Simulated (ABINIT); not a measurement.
NbRu:

```
CELL_PARAMETERS angstrom
3.00000 0.00000 0.00000
0.00000 3.00000 0.00000
0.00000 0.00000 3.38000
ATOMIC_POSITIONS crystal
Ru 0.50000 0.50000 0.50000
Nb 0.00000 0.00000 0.00000
```

Base run:

- Program: ABINIT 10.8.3 (patched build)
- Functional: SCAN
- Potentials or basis: JTH PAW PBE v2.0
- Cutoff: 517 eV
- k mesh: 9 × 9 × 8
- Occupations: fermi-dirac, width 0.05 eV
- Spin: no spin polarisation

Its results: band gap on the k mesh none (metal or under the smearing width); pressure 7.2 GPa.

**Question.** The run is repeated on the same cell with these changes: functional from SCAN to WC. What comes out?

**Answer.** Band gap on the k mesh none (metal or under the smearing width); pressure 6.2 GPa.

Caveats: the PAW data sets were made with another functional, which shifts forces and pressure a little.

Wall times with 2 atoms in the input: WC single point, 39 s; SCAN single point, 2.3 min. They ran on one thread of Arm Neoverse V1. Launch command: `abinit run.abi > log 2>&1`. Each time covers all that its run computed. The hosts were shared with other jobs.
